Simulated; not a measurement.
Th, DFT, PBE, PAW with the program's default frozen-core files, scalar-relativistic, run on 1 thread of Intel(R) Xeon(R) Platinum 8488C (Sapphire Rapids) on a shared host.

The geometry is COD entry 9008553, unchecked; take it as a test cell. The listed cell was then made from it by scaling, straining or moving an atom.

Command: `dft run input.yaml --threads 1 --pin off --max-ram 2048MiB --backend cpu --events-out ev --progress --plain --runs-dir out`

```yaml
crystal:
  lattice:
    - [-2.0201627615, 2.0201627615, 2.0201627615]
    - [2.0201627615, -2.0201627615, 2.0201627615]
    - [2.0201627615, 2.0201627615, -2.0201627615]
  atoms:
    - { symbol: Th, position: [0.0, 0.0, 0.0] }
kpoints:
  mp_grid: { grid: [14, 14, 14] }
scf:
  occupations: { method: fermi_dirac, width: 0.03 }
hamiltonian:
  xc: pbe
  pseudopotentials: { kind: paw }
output:
  forces: true
  stress: true
  eigenvalues: true
  efg: { contact_densities: true }
  write_density: true
  write_potential: true
  elf: true
  volumetric_format: npy
```

(1) How large is the problem that the program sets up?

(2) Estimate the wall time and the peak memory.

Answers

(1) 104 irreducible k-points, 627 plane waves at Γ, 10 bands.

(2) 4.1 s of wall time for 6 SCF iterations, with a peak of 0.44 GiB. Times on shared machines scatter by tens of per cent.
